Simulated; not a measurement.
**WO3: field gradients at two levels of theory**

Cell: a computed structure from the Materials Project (it need not be an observed phase), atoms as given.

Space group Pbcn (No. 60); a = 7.3661, b = 7.7473, c = 7.5758 Å.

| site | Wyckoff | site symmetry | x | y | z |
| --- | --- | --- | --- | --- | --- |
| W | 8d | 1 | 0.7519 | 0.7796 | 0.0261 |
| O9 | 8d | 1 | 0.7116 | 0.7426 | 0.7595 |
| O10 | 8d | 1 | 0.4995 | 0.7199 | 0.0374 |
| O13 | 8d | 1 | 0.7176 | 0.0057 | 0.0113 |

One atom of each set is listed.

First run. Method: Kohn–Sham DFT, PBE, plane waves and PAW, scalar-relativistic, 420 eV cutoff, Γ-centred 3×3×3 k-points, Fermi–Dirac smearing 0.02 eV.

```csv
site,V_zz (10²¹ V/m²),η
W,12.51,0.73
O9,3.43,0.49
O10,5.20,0.12
O13,2.52,0.26
```

Second run. The same atoms and settings, except that the functional is r2SCAN and the cutoff is 500 eV.

(1) What does the second run give?

## Answers

(1) 

```json
{"site": "W", "V_zz": "12.89", "η": "0.76", "change of V_zz": "+0.38"}
{"site": "O9", "V_zz": "3.63", "η": "0.47", "change of V_zz": "+0.20"}
{"site": "O10", "V_zz": "5.48", "η": "0.12", "change of V_zz": "+0.28"}
{"site": "O13", "V_zz": "2.65", "η": "0.24", "change of V_zz": "+0.13"}
```

The largest change of V_zz is on W, from 12.51 to 12.89. In per cent, |V_zz| changes by +3 on W, +5 to +6 on O (all sites that start above 0.5).

Without spin–orbit coupling the gradients at and beside W can be off by some per cent, at some sites by more.
For the second run: The largest force is 0.5 eV/Å, so the atoms aren't at the calculated equilibrium and relaxing them would move these values.

Of two timed runs behind this (inputs of 32 atoms), the shorter took 83 s of wall time and the longer 2.1 min, on one thread of Arm Neoverse V1. Launch command: `dft run input.yaml --threads 1 --pin off --max-ram 2560MiB --backend cpu --events-out ev --progress --plain --runs-dir out`. The hosts were shared, so the times are rough. The program was a development build.
